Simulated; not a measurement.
## Sr2P7Br: field gradients at two levels of theory

Cell: a Materials Project structure (computed, not necessarily an observed phase), taken as it stands.

```cif
data_Sr2P7Br
_symmetry_space_group_name_H-M 'P2_13'
_symmetry_Int_Tables_number 198
_cell_length_a 9.8898
_cell_length_b 9.8898
_cell_length_c 9.8898
_cell_angle_alpha 90.000
_cell_angle_beta 90.000
_cell_angle_gamma 90.000
loop_
_atom_site_label
_atom_site_type_symbol
_atom_site_symmetry_multiplicity
_atom_site_Wyckoff_symbol
_atom_site_fract_x
_atom_site_fract_y
_atom_site_fract_z
Sr1 Sr 4 a 0.6475 0.1475 0.3525
Sr5 Sr 4 a 0.9134 0.4134 0.0866
P9 P 4 a 0.4632 0.9632 0.5368
P13 P 12 b 0.2180 0.9441 0.1194
P25 P 12 b 0.2017 0.8872 0.7308
Br Br 4 a 0.0967 0.5967 0.9033
```

One atom of each set is listed.

First run. Level of theory: DFT, PBE, plane waves and PAW, scalar-relativistic, 420 eV cutoff, Γ-centred 3×3×3 k-points, Fermi–Dirac smearing 0.05 eV.

| site | V_zz (10²¹ V/m²) | η |
| --- | --- | --- |
| Sr1 | -4.39 | 0.00 |
| Sr5 | -1.78 | 0.00 |
| P9 | -9.27 | 0.00 |
| P13 | 9.75 | 0.86 |
| P25 | -6.78 | 0.83 |
| Br | -4.52 | 0.00 |

Second run. The same atoms and settings, except that the functional is r2SCAN and the cutoff is 500 eV.

(1) What does the second run give?

Answers

(1) 

```csv
site,V_zz,η,change of V_zz
Sr1,-4.65,0.00,-0.26
Sr5,-1.84,0.00,-0.06
P9,-9.73,0.00,-0.46
P13,10.29,0.86,+0.54
P25,-7.18,0.81,-0.40
Br,-5.00,0.00,-0.48
```

The largest change of V_zz is on P13, from 9.75 to 10.29. In per cent, |V_zz| changes by +3 to +6 on Sr, +5 to +6 on P, +11 on Br (all sites that start above 0.5).

Without spin–orbit coupling (the program notes it for Sr) the gradients can shift by some per cent, and by up to a factor of two, as the program warns.
For the first run: The largest force is 0.3 eV/Å, so the atoms aren't at the calculated equilibrium and relaxing them would move these values.

Time and hardware: of two timed runs behind this (inputs of 40 atoms), the shorter needed 3.1 min of wall time and the longer 5 min, on one thread of Arm Neoverse V1. Launch command: `dft run input.yaml --threads 1 --pin off --max-ram 2560MiB --backend cpu --events-out ev --progress --plain --runs-dir out`. The hosts were shared, so the times are rough. The program was a development build.
